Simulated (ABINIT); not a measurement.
Write the native input for ABINIT 10.8.3 (patched build) that does the following.

```
Task                                            : band structure
Functional                                      : HCTH407
Potentials or basis                             : JTH PAW PBE v2.0
Cutoff                                          : 463 eV
k mesh                                          : 8 × 8 × 8
Occupations                                     : fermi-dirac, width 0.05 eV
Spin                                            : spin-orbit coupling, no magnetisation
Fine-grid cutoff                                : 925.187 eV
Exchange and correlation inside the PAW spheres : full angular mesh (pawxcdev 0, this build's default; the released program takes 1)
```

InTe:

```
Te In
1.0
     0.00000    3.08000    3.08000
     3.08000    0.00000    3.08000
     3.08000    3.08000    0.00000
Te In
1 1
Direct
  0.50000 0.50000 0.50000
  0.00000 0.00000 0.00000
```

One way to write it, as run:

run.abi

```
# Datasets: ground state, then fixed potential
ndtset 2

# Pseudopotentials
pp_dirpath "./"
pseudos "Te.GGA_PBE-JTH.xml, In.GGA_PBE-JTH.xml"

# Structure
acell 3*1.0
rprim
     0.0000000000     5.8203564638     5.8203564638
     5.8203564638     0.0000000000     5.8203564638
     5.8203564638     5.8203564638     0.0000000000
ntypat 2
znucl 52 49
natom 2
typat 1 2
xred
     0.5000000000     0.5000000000     0.5000000000
     0.0000000000     0.0000000000     0.0000000000

# Plane-wave basis
ecut 17.0
pawecutdg 34.0

# Exchange and correlation
ixc 27

# Bands and occupations
occopt 3
tsmear 0.00183747

# Spin
nspinor 2
nspden 1
pawspnorb 1

# SCF cycle
nstep 100

# Output
iomode 3
prtwf 0
prteig 0
prtebands 0
enunit 1
prtden1 1

# Dataset 1
kptopt1 4
ngkpt1 8 8 8
nshiftk1 1
shiftk1 0.0 0.0 0.0
nband1 28
tolvrs1 1.0e-9

# Dataset 2: bands along G-X-W-K-G-L-U-W-L-K
iscf2 -2
getden2 1
nband2 36
nbdbuf2 2
tolwfr2 1.0e-12
kptopt2 -9
ndivsm2 5
prteig2 1
prtvol2 -3
kptbounds2
     0.0000000000     0.0000000000     0.0000000000
     0.5000000000     0.0000000000     0.5000000000
     0.5000000000     0.2500000000     0.7500000000
     0.3750000000     0.3750000000     0.7500000000
     0.0000000000     0.0000000000     0.0000000000
     0.5000000000     0.5000000000     0.5000000000
     0.6250000000     0.2500000000     0.6250000000
     0.5000000000     0.2500000000     0.7500000000
     0.5000000000     0.5000000000     0.5000000000
     0.3750000000     0.3750000000     0.7500000000
```

Potentials or basis: JTH PAW PBE v2.0.

Launch:

```console
$ abinit run.abi > log 2>&1
```

It gave:

```
Band gap on the k mesh                                : none (metal or under the smearing width)
Valence electrons inside the program's atomic spheres : Te 3.20; In 11.13
```

Wall time 6 min on 1 thread of Arm Neoverse V1, on a shared host, peak memory 0.22 GiB.
